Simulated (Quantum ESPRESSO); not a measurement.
# SiC (Moissanite 3C) (F-43m) in Quantum ESPRESSO: further runs, part 3 of 3

Quantum ESPRESSO 7.5.

### Step 4. Phonons, LDA, target pressure 5 GPa, at which the enthalpy is minimised

File pw.in:

```
&CONTROL
  calculation = 'scf'
  prefix = 'pwscf'
  outdir = './tmp'
  pseudo_dir = './pseudo'
  tprnfor = .true.
  tstress = .true.
  disk_io = 'low'
/
&SYSTEM
  ibrav = 0
  nat = 2
  ntyp = 2
  ecutwfc = 45
  ecutrho = 360
  nbnd = 9
  occupations = 'smearing'
  smearing = 'fd'
  degauss = 0.00367493
/
&ELECTRONS
  conv_thr = 4d-10
  electron_maxstep = 120
  mixing_beta = 0.5
/
ATOMIC_SPECIES
Si    28.0850 si_lda_v1.uspp.F.UPF
C     12.0110 c_lda_v1.2.uspp.F.UPF
CELL_PARAMETERS angstrom
   0.0000000000    2.1790000000    2.1790000000
   2.1790000000    0.0000000000    2.1790000000
   2.1790000000    2.1790000000    0.0000000000
ATOMIC_POSITIONS crystal
Si     0.0000000000    0.0000000000    0.0000000000
C      0.7500000000    0.7500000000    0.7500000000
K_POINTS automatic
6 6 6 1 1 1
```

File relax.in:

```
&CONTROL
  calculation = 'vc-relax'
  prefix = 'pwscf'
  outdir = './tmp'
  pseudo_dir = './pseudo'
  tprnfor = .true.
  tstress = .true.
  disk_io = 'low'
  nstep = 40
  forc_conv_thr = 0.0001
  etot_conv_thr = 1d-06
/
&SYSTEM
  ibrav = 0
  nat = 2
  ntyp = 2
  ecutwfc = 45
  ecutrho = 360
  nbnd = 9
  occupations = 'smearing'
  smearing = 'fd'
  degauss = 0.00367493
/
&ELECTRONS
  conv_thr = 4d-10
  electron_maxstep = 120
  mixing_beta = 0.5
/
&IONS
  ion_dynamics = 'bfgs'
/
&CELL
  cell_dynamics = 'bfgs'
  press = 50
  press_conv_thr = 0.2
/
ATOMIC_SPECIES
Si    28.0850 si_lda_v1.uspp.F.UPF
C     12.0110 c_lda_v1.2.uspp.F.UPF
CELL_PARAMETERS angstrom
   0.0000000000    2.1790000000    2.1790000000
   2.1790000000    0.0000000000    2.1790000000
   2.1790000000    2.1790000000    0.0000000000
ATOMIC_POSITIONS crystal
Si     0.0000000000    0.0000000000    0.0000000000
C      0.7500000000    0.7500000000    0.7500000000
K_POINTS automatic
6 6 6 1 1 1
```

File scf2.in:

```
&CONTROL
  calculation = 'scf'
  prefix = 'pwscf'
  outdir = './tmp'
  pseudo_dir = './pseudo'
  tprnfor = .true.
  tstress = .true.
  disk_io = 'low'
/
&SYSTEM
  ibrav = 0
  nat = 2
  ntyp = 2
  ecutwfc = 45
  ecutrho = 360
  nbnd = 9
  occupations = 'fixed'
/
&ELECTRONS
  conv_thr = 1d-13
  electron_maxstep = 120
  mixing_beta = 0.5
  startingpot = 'file'
  startingwfc = 'file'
/
ATOMIC_SPECIES
Si    28.0850 si_lda_v1.uspp.F.UPF
C     12.0110 c_lda_v1.2.uspp.F.UPF
CELL_PARAMETERS angstrom
   0.0000000000    2.1490997921    2.1490997921
   2.1490997921    0.0000000000    2.1490997921
   2.1490997921    2.1490997921    0.0000000000
ATOMIC_POSITIONS crystal
Si     0.0000000000    0.0000000000    0.0000000000
C      0.7500000000    0.7500000000    0.7500000000
K_POINTS automatic
6 6 6 1 1 1
```

File ph.in:

```
phonons of SiC
&INPUTPH
  prefix = 'pwscf'
  outdir = './tmp'
  tr2_ph = 1d-18
  fildyn = 'dyn'
  niter_ph = 90
  alpha_mix(1) = 0.7
  epsil = .true.
/
0.0000000000 0.0000000000 0.0000000000
```

File dynmat.in:

```
&INPUT
  fildyn = 'dyn'
  asr = 'crystal'
  lperm = .true.
  filout = 'dynmat.disp'
  fileig = 'dynmat.eig'
/
```

File dynmat_lo.in:

```
&INPUT
  fildyn = 'dyn'
  asr = 'crystal'
  filout = 'dynmat_lo.disp'
  fileig = 'dynmat_lo.eig'
  q(1) = 0
  q(2) = 0
  q(3) = 1
/
```

Potentials or basis: GBRV 1.5 LDA.

Run with:

```sh
$ OMP_NUM_THREADS=1 pw.x -in pw.in > pw.out
$ OMP_NUM_THREADS=1 pw.x -in relax.in > relax.out
$ OMP_NUM_THREADS=1 pw.x -in scf2.in > scf2.out
$ OMP_NUM_THREADS=1 ph.x -in ph.in > ph.out
$ OMP_NUM_THREADS=1 dynmat.x -in dynmat.in > dynmat.out
$ OMP_NUM_THREADS=1 dynmat.x -in dynmat_lo.in > dynmat_lo.out
```

pw.out:

```text
This program is part of the open-source Quantum ESPRESSO suite
     for quantum simulation of materials; please cite
[... 9 lines left out ...]
     --------------------
     sticks:   dense  smooth     PW     G-vecs:    dense   smooth      PW
     Sum         847     421    139                16145     5769    1067

     Using Slab Decomposition

     bravais-lattice index     =            0
     lattice parameter (alat)  =       5.8233  a.u.
     unit-cell volume          =     139.6363 (a.u.)^3
     number of atoms/cell      =            2
     number of atomic types    =            2
     number of electrons       =         8.00
     number of Kohn-Sham states=            9
     kinetic-energy cutoff     =      45.0000  Ry
     charge density cutoff     =     360.0000  Ry
     scf convergence threshold =      4.0E-10
     mixing beta               =       0.5000
     number of iterations used =            8  plain     mixing
     Exchange-correlation= SLA  PZ   NOGX NOGC
                           (   1   1   0   0   0   0   0)

     celldm(1)=   5.823326  celldm(2)=   0.000000  celldm(3)=   0.000000
     celldm(4)=   0.000000  celldm(5)=   0.000000  celldm(6)=   0.000000

     crystal axes: (cart. coord. in units of alat)
               a(1) = (   0.000000   0.707107   0.707107 )
               a(2) = (   0.707107   0.000000   0.707107 )
               a(3) = (   0.707107   0.707107   0.000000 )

     reciprocal axes: (cart. coord. in units 2 pi/alat)
               b(1) = ( -0.707107  0.707107  0.707107 )
               b(2) = (  0.707107 -0.707107  0.707107 )
               b(3) = (  0.707107  0.707107 -0.707107 )

     PseudoPot. # 1 for Si read from file:
     si_lda_v1.uspp.F.UPF
     Pseudo is Ultrasoft + core correction, Zval =  4.0
     Generated by new atomic code, or converted to UPF format
     Using radial grid of  899 points,  6 beta functions with:
                l(1) =   0
                l(2) =   0
                l(3) =   1
                l(4) =   1
                l(5) =   2
                l(6) =   2
     Q(r) pseudized with  8 coefficients,  rinner =    0.900   0.900   0.900
                                                       0.900   0.900

     PseudoPot. # 2 for C  read from file:
     c_lda_v1.2.uspp.F.UPF
     Pseudo is Ultrasoft + core correction, Zval =  4.0
     Generated by new atomic code, or converted to UPF format
     Using radial grid of  721 points,  4 beta functions with:
                l(1) =   0
                l(2) =   0
                l(3) =   1
                l(4) =   1
     Q(r) pseudized with  8 coefficients,  rinner =    1.100   1.100   1.100

     atomic species   valence    mass     pseudopotential
     Si                4.00    28.08500     Si( 1.00)
     C                 4.00    12.01100     C ( 1.00)

     24 Sym. Ops. (no inversion) found

   Cartesian axes

     site n.     atom                  positions (alat units)
         1        Si     tau(   1) = (   0.0000000   0.0000000   0.0000000  )
         2        C      tau(   2) = (   1.0606602   1.0606602   1.0606602  )

     number of k points=    28  Fermi-Dirac smearing, width (Ry)=  0.0037
                       cart. coord. in units 2pi/alat
        k(    1) = (   0.0589256   0.0589256   0.0589256), wk =   0.0185185
        k(    2) = (   0.1767767   0.1767767  -0.0589256), wk =   0.0555556
        k(    3) = (   0.2946278   0.2946278  -0.1767767), wk =   0.0555556
        k(    4) = (  -0.2946278  -0.2946278   0.4124790), wk =   0.0555556
        k(    5) = (  -0.1767767  -0.1767767   0.2946278), wk =   0.0555556
        k(    6) = (  -0.0589256  -0.0589256   0.1767767), wk =   0.0555556
[... 20 lines left out ...]
        k(   27) = (   0.2946278   0.2946278   0.2946278), wk =   0.0185185
        k(   28) = (  -0.2946278  -0.2946278   0.8838835), wk =   0.0555556

     Dense  grid:    16145 G-vectors     FFT dimensions: (  36,  36,  36)

     Smooth grid:     5769 G-vectors     FFT dimensions: (  25,  25,  25)

     Initial potential from superposition of free atoms

     starting charge       7.9994, renormalised to       8.0000
     Starting wfcs are    8 randomized atomic wfcs +    1 random wfcs

     Self-consistent Calculation

     iteration #  1     ecut=    45.00 Ry     beta= 0.50
     Davidson diagonalization with overlap
     ethr =  1.00E-02,  avg # of iterations =  5.0

     total energy              =     -21.08524783 Ry
     estimated scf accuracy    <       0.45967580 Ry

     iteration #  2     ecut=    45.00 Ry     beta= 0.50
     Davidson diagonalization with overlap
     ethr =  5.75E-03,  avg # of iterations =  1.7
[... 43 lines left out ...]
     total energy              =     -21.20008951 Ry
     estimated scf accuracy    <          6.3E-09 Ry

     iteration #  9     ecut=    45.00 Ry     beta= 0.50
     Davidson diagonalization with overlap
     ethr =  7.91E-11,  avg # of iterations =  2.0

     End of self-consistent calculation

          k = 0.0589 0.0589 0.0589 (   718 PWs)   bands (ev):

    -5.9622   8.4995   9.1225   9.1225  15.7084  16.5803  16.5885  16.5885
    22.9267

          k = 0.1768 0.1768-0.0589 (   710 PWs)   bands (ev):

    -5.2459   6.2191   7.9825   9.0049  15.7935  16.8501  16.8787  17.9879
    21.0204
[... 63 lines left out ...]
    -2.7247   1.7384   6.6957   7.7540  14.7888  16.1176  17.8134  19.6869
    22.9943

          k =-0.6482 0.0589 0.0589 (   712 PWs)   bands (ev):

    -1.2557   1.7850   5.5364   6.1277  11.0074  13.9008  22.5715  22.5879
    23.4934

          k =-0.5303 0.1768-0.0589 (   714 PWs)   bands (ev):

    -2.2997   2.9374   5.2786   6.2908  12.7484  15.7662  19.4073  21.3897
    22.9285

          k =-0.4125 0.0589 0.0589 (   712 PWs)   bands (ev):

    -3.8544   4.8038   6.7754   6.9696  12.7773  15.1988  19.7785  20.1371
    21.8302

          k = 0.1768 0.1768 0.1768 (   715 PWs)   bands (ev):
[... 41 lines left out ...]
    -3.0440   1.4440   8.2149   8.2149  14.6669  16.4734  16.4734  19.1370
    24.8174

          k =-0.2946-0.2946 0.8839 (   710 PWs)   bands (ev):

    -2.1557   1.1931   6.1281   7.7000  14.2849  16.8667  17.6640  20.2436
    23.7129

     the Fermi energy is    10.0638 ev

!    total energy              =     -21.20008951 Ry
     estimated scf accuracy    <          2.9E-12 Ry
     smearing contrib. (-TS)   =      -0.00000000 Ry
     internal energy E=F+TS    =     -21.20008951 Ry

     The total energy is F=E-TS. E is the sum of the following terms:
     one-electron contribution =       5.52355118 Ry
     hartree contribution      =       2.31326862 Ry
     xc contribution           =      -8.10568755 Ry
     ewald contribution        =     -20.93122177 Ry

     convergence has been achieved in   9 iterations

     Forces acting on atoms (cartesian axes, Ry/au):

     atom    1 type  1   force =     0.00000000    0.00000000    0.00000000
     atom    2 type  2   force =     0.00000000    0.00000000    0.00000000

     Total force =     0.000000     Total SCF correction =     0.000000

     Computing stress (Cartesian axis) and pressure

          total   stress  (Ry/bohr**3)                   (kbar)     P=      -45.34
  -0.00030823  -0.00000000  -0.00000000          -45.34       -0.00       -0.00
  -0.00000000  -0.00030823  -0.00000000           -0.00      -45.34       -0.00
  -0.00000000  -0.00000000  -0.00030823           -0.00       -0.00      -45.34

=------------------------------------------------------------------------------=
   JOB DONE.
=------------------------------------------------------------------------------=
```

What came out:

| Item | Value |
| --- | --- |
| Free energy | -288.4409 eV |
| Relaxed volume | 9.93 Å³/atom |
| Relaxed cell | a = 3.039 Å, b = 3.039 Å, c = 3.039 Å, α = 60.00°, β = 60.00°, γ = 60.00° |
| Space group after relaxing (to 0.05 Å) | F-43m (No. 216) |
| Pressure after relaxing | 5.0 GPa |
| Electronic dielectric tensor (diagonal) | 6.87 |
| Born charges (mean of the diagonal) | Si +2.75; C -2.75 e |
| Highest phonon frequency at Γ, LO-TO splitting left out | 818 cm⁻¹ |
| Static dielectric tensor (diagonal) | 10.20 |

Step by step:
```
step  energy change (eV)  largest force (eV/Å)  pressure (GPa)  volume (Å³)
   1              0.0000                0.0000           -4.53        20.69
   2              0.0060                0.0000            6.90        19.70
   3              0.0002                0.0000            4.89        19.86
   4              0.0005                0.0000            5.00        19.85
```

Final structure:
```
Si C
1.0
     0.00000    2.14910    2.14910
     2.14910    0.00000    2.14910
     2.14910    2.14910    0.00000
Si C
1 1
Direct
  0.00000 0.00000 0.00000
  0.75000 0.75000 0.75000
```

Phonon frequencies in cm⁻¹ (negative: imaginary):
| q point | frequencies |
| --- | --- |
| (0.000, 0.000, 0.000) | -6 -6 -6 818 818 818 |

Electronic dielectric tensor:
```
6.87 0.00 0.00
0.00 6.87 0.00
0.00 0.00 6.87
```

Born effective charge tensors (e):
atom 1, Si
```
2.75 0.00 0.00
0.00 2.75 0.00
0.00 0.00 2.75
```
atom 2, C
```
-2.75  0.00  0.00
 0.00 -2.75  0.00
 0.00  0.00 -2.75
```

Optical modes at Γ, degenerate ones joined, polar ones without the macroscopic field:
| cm⁻¹ | components | symmetry | active in | IR intensity, summed ((D/Å)²/amu) |
| --- | --- | --- | --- | --- |
| 818 | 3 | T2 | IR and Raman | 62.05 |

Zone-centre frequencies without and with the macroscopic field along z (cm⁻¹):
```csv
,optical modes in rising order
without,818 818 818
with the field,818 818 996
```

Static dielectric tensor, electrons and zone-centre modes:
```
10.20  0.00  0.00
 0.00 10.20  0.00
 0.00  0.00 10.20
```

Caveat: the cell is more than 3 GPa from zero pressure, which shifts response properties.

### Step 5. The runs side by side

| level | potentials or basis | cell | form of the LDA correlation | pressure (GPa) |
| --- | --- | --- | --- | --- |
| vdW-DF-cx | GBRV 1.5 PBE | relaxed | - | 0.0 |
| LDA | GBRV 1.5 LDA | relaxed | PZ81 | 0.0 |
| LDA | GBRV 1.5 LDA | relaxed to 5 GPa | PZ81 | 5.0 |

Alike in all rows: task phonons; no spin polarisation; k mesh 6 × 6 × 6, shifted; cutoff (eV) 612; smearing fermi-dirac 0.05 eV.

Caveats: the potentials were made for another functional, which shifts forces and pressure (some runs); the cell is more than 3 GPa from zero pressure, which shifts response properties (some runs).

Absolute energies hang on the potentials; compare differences alone.

### Step 6. How close it comes

Step 2. Against the measured high-frequency dielectric constant of SiC, 6.49 (quoted in “Infrared properties of SiC particles”, 1999, arxiv:astro-ph/9903031), the calculated 7.02 is off by +8.1 %.

Step 3. Against the measured high-frequency dielectric constant of SiC, 6.49 (quoted in “Infrared properties of SiC particles”, 1999, arxiv:astro-ph/9903031), the calculated 6.92 is off by +6.7 %.
